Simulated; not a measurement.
## Mg: an alloy series on one sublattice

Mg, Im-3m, a = 3.580 Å. This isn't the element's structure at ambient conditions. The program: PBE, PAW, 420 eV, Γ-centred 10×10×10 mesh on 4 atoms, Gaussian smearing 0.10 eV; no spin polarisation. Ca replaces Mg on a share x of its sites in ordered cells of 4 atoms, relaxed within their symmetry; both ends keep this structure, and each row is the lowest of the orders tried at that x (1 to 2). The mixing energy is per mixed site over the two ends. In these cells symmetry holds every atom on its ideal site, so bonds to the two species can't take their own lengths, which raises each cell's mixing energy. Neither end has its usual structure, and against the stable forms the mixing energies would lie higher.

```
    x mixing energy (meV/site) V (Å³/atom)
0.000                       0.0       22.936
0.250                     -79.0       26.137
0.500                    -108.3       31.329
0.750                         ?            ?
1.000                       0.0       42.110
```

Fit the regular-solution form ΔH = Ω x(1 − x), and V = the straight line between the end volumes + b x(1 − x), to the other rows and predict the missing row.

With w = x(1 − x): x = 0.250, w = 0.1875, ΔH/w = -421, excess volume -1.592; x = 0.500, w = 0.2500, ΔH/w = -433, excess volume -1.194. Least squares through zero (Σ w·y / Σ w²) gives Ω = -428.9 meV and b = -6.114 Å³. The orders tried at one x differ by up to 62 meV/site, and taking the lowest tends to put Ω under a random alloy's. At x = 0.750, w = 0.1875: ΔH = -80.4 meV/site and V = 36.170 Å³/atom (computed 35.951). The run gave -16.9 meV/site, so the fit is 63.5 meV/site too low, 59 % of the span of the series, against an rms of 1.3 meV/site on the fitted rows. ΔH/w is -90 meV in this row and -433 to -421 in the others: each row is one ordered cell, not a random alloy, and the form has no term for order or for a skew between the two ends.

The computed energies at x = 0.250 and 0.750 differ by 62.1 meV/site, though both cells hold the same order with the two species exchanged: a skew, which a form symmetric in x can't hold.

Cost: 6 runs of about 1 core-minutes in all, on Intel Xeon 6975P-C (Granite Rapids) (shared hosts).